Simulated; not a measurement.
## Phonon dispersion of Ti₃AlC

These are results of an electronic-structure code, DFT PBE, scalar-relativistic, plane waves, PAW, not measurements. Plane waves to 420 eV; Γ-centred k mesh 10×10×10; Fermi-Dirac smearing of 0.15 eV. No spin polarisation. Phonons by linear response, acoustic sum rule imposed.

The cell, relaxed at this level:
```yaml
crystal:
  lattice:
    - [4.18264, 0.00000, 0.00000]
    - [0.00000, 4.18264, 0.00000]
    - [0.00000, 0.00000, 4.18264]
  atoms:
    - { symbol: Ti, position: [0.50000, 0.50000, 0.00000] }
    - { symbol: Ti, position: [0.50000, 0.00000, 0.50000] }
    - { symbol: Ti, position: [0.00000, 0.50000, 0.50000] }
    - { symbol: Al, position: [0.00000, 0.00000, 0.00000] }
    - { symbol: C, position: [0.50000, 0.50000, 0.50000] }
```

It was relaxed at this level from a Materials Project cell. In a metal, frequencies and elastic constants depend on the k mesh and the smearing, soft modes and shear constants most. The q mesh is coarse, so values between its points are rough.

Force constants from linear response on a 2×2×2 q mesh.

**Question.** Is the structure dynamically stable on this mesh?

**Answer.** No: at q = (0.000, -0.500, -0.500) a mode is imaginary, 28i cm⁻¹.

**Question.** Give the frequencies (cm⁻¹; i marks imaginary ones) at the irreducible q points, in fractions of the reciprocal vectors.

**Answer.**
```csv
q,star,frequencies
0.000 0.000 0.000,1,0 0 0 226 226 226 253 253 253 254 254 254 676 676 676
0.000 0.000 -0.500,3,157 157 160 181 181 192 226 226 256 256 257 346 625 664 664
0.000 -0.500 -0.500,3,28i 141 141 181 187 187 243 246 270 270 324 372 614 614 654
-0.500 -0.500 -0.500,1,111 111 111 177 177 177 299 299 299 331 331 396 613 613 613
```

Run time: the PBE phonon run behind this took 19 min (wall time) on one thread of Arm Neoverse V2, with a peak memory of 1.4 GiB. Launch command: `dft run input.yaml --threads 1 --pin off --max-ram 2560MiB --backend cpu --events-out ev --progress --plain --runs-dir out`. The host was shared, and the program was a development build.
